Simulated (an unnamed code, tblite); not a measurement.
HfSeS: GFN2-xTB, run from Python

These are simulated results from tblite 0.8.0, not measurements. The cell began as a database structure and was relaxed with r2SCAN+rVV10 in plane waves (unnamed code). It may be hypothetical. All runs are without spin polarisation.

Space group P3m1 (No. 156), trigonal; conventional cell a = 3.690 Å, c = 6.049 Å, 23.78 Å³ an atom. Around Hf lie 3 S at 2.54 Å and 3 Se at 2.67 Å; around Se lie 3 Hf at 2.67 Å; around S lie 3 Hf at 2.54 Å.

tblite solves periodic systems at the zone centre alone, so the script builds a cluster of 3×3×2 conventional cells (54 atoms), which folds in a coarse mesh of k points.

The script, run.py:

```python
import json
from ase import Atoms
from ase.build import make_supercell
from ase.units import Bohr, GPa, Hartree
from tblite.interface import Calculator

atoms = Atoms(['Hf', 'Se', 'S'],
              cell=[[3.69016679, 0.0, 0.0], [-1.8450834, 3.19577819, 0.0], [0.0, 0.0, 6.0486342]],
              scaled_positions=[[0.666666667, 0.333333333, 0.987874078], [0.0, 0.0, 0.253516511], [0.333333333, 0.666666667, 0.758609411]],
              pbc=True)
cluster = make_supercell(atoms, [[3, 0, 0], [0, 3, 0], [0, 0, 2]])
calc = Calculator('GFN2-xTB', cluster.numbers, cluster.positions / Bohr, lattice=cluster.cell[:] / Bohr, periodic=cluster.pbc)
calc.set('temperature', 0.02 / Hartree)
calc.set('max-iter', 150)
res = calc.singlepoint()
levels = res.get('orbital-energies') * Hartree
nv = round(res.get('orbital-occupations').sum() / 2)
cells = len(cluster) // len(atoms)
out = {'energy_per_cell': res.get('energy') * Hartree / cells, 'homo': levels[nv - 1], 'lumo': levels[nv],
       'stress': (-res.get('virial') * Hartree / cluster.get_volume() / GPa).tolist(), 'charges': res.get('charges')[:len(atoms)].tolist(), 'electrons': 2 * nv / cells}
json.dump(out, open('results.json', 'w'))
for key, value in out.items():
    print(key, value)
```

Command: `python run.py`.

The log:

```
------------------------------------------------------------
  cycle        total energy    energy error   density error
------------------------------------------------------------
      1     -133.0891352929  -1.3345465E+02   7.3569171E-01
      2      15.44715997770   1.4853630E+02   1.6521910E+00
      3     -142.9581508754  -1.5840531E+02   5.8486665E-01
      4     -138.7140064317   4.2441444E+00   3.6004253E-01
      5     -144.6820110251  -5.9680046E+00   1.7552745E-01
      6     -144.6553978854   2.6613140E-02   1.5415975E-01
      7     -144.8000301109  -1.4463223E-01   1.4810352E-01
      8     -144.8619288203  -6.1898709E-02   1.4015237E-01
      9     -144.8600002156   1.9286047E-03   1.4039611E-01
     10     -144.5862520520   2.7374816E-01   1.6800425E-01
     11     -144.6395518914  -5.3299839E-02   1.6305180E-01
     12     -144.8691646679  -2.2961278E-01   1.3894473E-01
     13     -145.0914908463  -2.2232618E-01   1.1167739E-01
     14     -144.4026209599   6.8886989E-01   2.2957696E-01
     15     -145.5005091299  -1.0978882E+00   4.0341372E-02
     16     -145.2900696061   2.1043952E-01   9.6193501E-02
     17     -145.5105513411  -2.2048174E-01   3.5502841E-02
     18     -145.4864620632   2.4089278E-02   5.7265751E-02
     19     -145.4553730713   3.1088992E-02   6.8420439E-02
     20     -145.5305785912  -7.5205520E-02   3.7553906E-02
     21     -145.5400190444  -9.4404532E-03   3.0839812E-02
     22     -145.5527739791  -1.2754935E-02   1.7369518E-02
     23     -145.5595638112  -6.7898321E-03   4.9861206E-03
     24     -145.5596965991  -1.3278789E-04   4.3415522E-03
     25     -145.5597333276  -3.6728458E-05   4.0460387E-03
     26     -145.5596150733   1.1825424E-04   5.1619256E-03
     27     -145.5596680268  -5.2953422E-05   4.6412606E-03
     28     -145.5597990662  -1.3103944E-04   3.4122268E-03
     29     -145.5598684287  -6.9362531E-05   2.9916545E-03
     30     -145.5599636153  -9.5186616E-05   2.4282577E-03
     31     -145.5600013254  -3.7710027E-05   1.7805654E-03
     32     -145.5600266304  -2.5305061E-05   1.1782177E-03
     33     -145.5600535322  -2.6901717E-05   6.0147323E-04
     34     -145.5600617204  -8.1882244E-06   4.0003135E-04
     35     -145.5600638982  -2.1778222E-06   3.2995883E-04
     36     -145.5600638472   5.0967486E-08   3.2719994E-04
     37     -145.5600668781  -3.0308786E-06   1.4027465E-04
     38     -145.5600674265  -5.4837355E-07   7.4321752E-05
     39     -145.5600675387  -1.1217614E-07   5.6804533E-05
     40     -145.5600675573  -1.8661098E-08   5.6475688E-05
     41     -145.5600675762  -1.8833958E-08   5.4396098E-05
     42     -145.5600675804  -4.2775810E-09   4.0973889E-05
     43     -145.5600675705   9.9185229E-09   4.7862026E-05
     44     -145.5600676233  -5.2794206E-08   2.6457168E-05
     45     -145.5600676320  -8.6764942E-09   2.1411538E-05
     46     -145.5600676428  -1.0778081E-08   1.2382860E-05
------------------------------------------------------------

energy_per_cell -220.0495105755654
homo -9.871810541596757
lumo -8.982143425329426
stress [[-6.729062130809377, -1.3926390571241973e-05, -1.1872061631218889e-05], [-1.3926390571106857e-05, -6.7290814592720505, -2.0401824736397465e-05], [-1.1872061631196136e-05, -2.040182473639197e-05, -28.82195912798361]]
charges [0.9051351991066257, -0.20402893140588613, -0.7010678585990242]
electrons 16.0
```

The cycle table is in hartree for the whole cluster, and the lines after it are in eV (the energy for one cell). The printed stress is in GPa and positive in compression, and the pressure is its mean diagonal.

GFN2-xTB gives a gap of 0.89 eV. On the same cell, plane-wave PBE (unnamed code, 12×12×4 k points and the special points) gives a gap of 0.70 eV and r2SCAN a gap of 1.03 eV; on shared hosts these took about 13 and 24 core-seconds on the 3-atom cell. Spin-orbit coupling, left out in all these runs, can cut or reorder the gap by tenths of an eV, up to about 1 eV with Pb or Bi. xTB was fitted to molecules, so gaps, charges and pressures of solids can be far off, and the gap also depends on the size of the cluster.

The pressure on this cell is -14.1 GPa (positive in compression).

xTB was fitted mostly to molecules, and a small cluster samples few k points, so gaps, pressures and kinks along a curve can be far from a solid's.

Spin-orbit coupling is left out, which matters wherever the heavy atoms make up the band edges.
